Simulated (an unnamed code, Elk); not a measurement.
## TiRh: Fourier components of the all-electron density

```
CELL_PARAMETERS angstrom
2.98800 0.00000 0.00000
0.00000 2.98800 0.00000
0.00000 0.00000 3.35000
ATOMIC_POSITIONS crystal
Ti 0.50000 0.50000 0.50000
Rh 0.00000 0.00000 0.00000
```

Atom numbers follow the list: Ti1, Rh2.

The cell is COD entry 1523124, as deposited and not checked against the literature; nothing was relaxed.

Spin polarisation is left out, and whether a magnetic state lies lower isn't shown here.

Computed with Elk 11.2.3 with local patches, DFT, PBE, all-electron APW+lo, Dirac cores, scalar-relativistic bands.

The runs use a Γ-centred 10×10×9 k mesh, Fermi–Dirac smearing of 0.0816 eV, R·Kmax = 8 on the mean sphere radius, lmax = 10, no spin polarisation; the unnamed code's LAPW agrees with Elk's plain run of this crystal in finding no gap (where the two part, Elk's levels and gaps are left out).

|F| is in electrons for the cell listed above (2 atoms), for atoms at rest (no thermal factor, no anomalous dispersion); h k l refer to that cell's reciprocal vectors, one member of each set of equal d and |F|.

```
  h k l  count   d (Å)  sin θ/λ (1/Å)  F modulus (e)
  0 0 1      2  3.3500          0.149          21.31
  1 0 0      4  2.9880          0.167          20.89
  0 1 1      8  2.2299          0.224          49.59
  1 1 0      4  2.1128          0.237          48.56
1 -1 -1      8  1.7871          0.280          17.88
  0 0 2      2  1.6750          0.299          43.72
  0 2 0      4  1.4940          0.335          41.28
 1 0 -2      8  1.4611          0.342          16.55
  2 0 1      8  1.3645          0.366              ?
  2 1 0      8  1.3363          0.374          16.02
 1 1 -2      8  1.3126          0.381          38.45
 2 1 -1     16  1.2412          0.403          37.18
  0 0 3      2  1.1167          0.448          14.81
 2 0 -2      8  1.1149          0.448              ?
  2 2 0      4  1.0564          0.473              ?
 0 1 -3      8  1.0460          0.478          33.34
1 -2 -2     16  1.0446          0.479          14.37
2 -2 -1      8  1.0075          0.496          14.17
  3 0 0      4  0.9960          0.502          13.99
  1 1 3      8  0.9873          0.506          13.99
```

Q: Fill in the row 2 0 -2.

A: |F| = 34.78 e.

Q: Fill in the row 2 2 0.

A: |F| = 33.61 e.

Q: Fill in the row 2 0 1.

A: |F| = 16.12 e.

Q: What is F(000)?

A: The number of electrons in the cell, 67.

Wall-clock times with 2 atoms in the input: unnamed code, 27 s, on one thread (processor not recorded). The unnamed code was a development build.
